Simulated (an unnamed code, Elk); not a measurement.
## Core holes on Hf in HfC

```
Hf C
1.0
     0.00000    2.32500    2.32500
     2.32500    0.00000    2.32500
     2.32500    2.32500    0.00000
Hf C
1 1
Direct
  0.50000 0.50000 0.50000
  0.00000 0.00000 0.00000
```

The cell is entry 1539502 of the Crystallography Open Database, unrelaxed.

All numbers are LDA results (scalar-relativistic) from Elk 11.2.3 (with local patches), with a Γ-centred 10×10×10 k mesh, Fermi–Dirac smearing of 0.082 eV, R·Kmax = 7, lmax = 8, sphere radii Hf 2.54, C 1.63 bohr, no spin polarisation. Methods: all-electron APW+lo with Dirac cores.

Spin–orbit coupling is left out of the bands (the Dirac cores keep it), which matters for the heavy atoms. Elk's basis wasn't converged run by run.

Part or all of an electron is taken from a core state of atom 1 (Hf) and put into the lowest empty bands, so the cell stays neutral. The hole repeats at 3.3 Å and is shared by both spins, which makes its energy higher than that of a spin-polarised hole, most of all for deep s shells.

PAW puts the pressure of this cell at -11.86 GPa.

```csv
hole,ground-state level below the Fermi level (eV),ΔE per electron (eV),level below the new Fermi level (eV),valence charge drawn into the sphere (e)
1.00 in 2p3/2,9441.81,9543.43,9645.81,?
```

Problem. Give the missing entry: row "1.00 in 2p3/2", column "valence charge drawn into the sphere (e)".

Solution. 0.901.

Problem. What does the unnamed code give on PAW files with a hole dataset, in the same cell and mesh (cutoff 420 eV, files made under PBE, valence without spin)?

Solution. 2p 9940.15 eV. For p, d and f shells these are weighted means of the spin–orbit lines, which lie above the line of higher j. The two programs treat the hole's spin and the core's relativity in different ways, so their absolute values needn't agree.

Problem. Replace the atom by Ta (the equivalent core). How alike is the screening?

Solution. The sphere gains 0.894 e over the ground state, against 0.901 e of valence charge with the whole hole.

Wall times with 2 atoms in the input: unnamed code, 3.2 s, on one thread of Intel Xeon Platinum 8488C (Sapphire Rapids). The hosts were shared with other jobs. The unnamed code was a development build.
